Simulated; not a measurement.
**CeSb: single point with PBE**

Crystal: CeSb.

```
CELL_PARAMETERS angstrom
0.00000 3.19950 3.19950
3.19950 0.00000 3.19950
3.19950 3.19950 0.00000
ATOMIC_POSITIONS crystal
Ce 0.00000 0.00000 0.00000
Sb 0.50000 0.50000 0.50000
```

```json
{
 "Program": "unnamed code",
 "Task": "single point",
 "Functional": "PBE",
 "Potentials or basis": "built-in PAW",
 "Cutoff": "420 eV (not typed: the program's choice for these potentials)",
 "k mesh": "7 × 7 × 7",
 "Occupations": "gaussian, width 0.012 eV",
 "Spin": "collinear spin, ferromagnetic start",
 "Starting moments": "[1.0, 0.0] μB"
}
```

The pressure is 0.0 GPa. The band gap on the k mesh is none (metal or under the smearing width) and the net moment is 0.87 μB per cell. The absolute moment is 0.94 μB per cell and the site moments are Ce +0.83; Sb -0.03 μB.

Levels at points of the mesh, in eV from the Fermi level:
Spin up:
| k point | band 12 | band 13 | band 14 | band 15 | band 16 | band 17 |
| --- | --- | --- | --- | --- | --- | --- |
| (0.00, 0.00, 0.00) | -0.67 | -0.67 | -0.16 | 0.54 | 0.54 | 0.54 |
Spin down:
```csv
k point,band 10,band 11,band 12,band 13,band 14,band 15,band 16,band 17
"(0.00, 0.00, 0.00)",-9.44,-0.41,-0.41,-0.41,0.84,0.84,0.84,1.03
```

Wall time 5.3 s on 2 threads of Arm Neoverse V1, with other jobs on the host, peak memory 0.4 GiB.

Caveat: the magnetic or orbital state may not be the lowest; spin-orbit coupling is left out, which moves the levels of the heavy elements; without U or exact exchange the f levels are misplaced, which can close gaps and shift moments and volumes. The state reached can hang on the start; a lower one may exist.
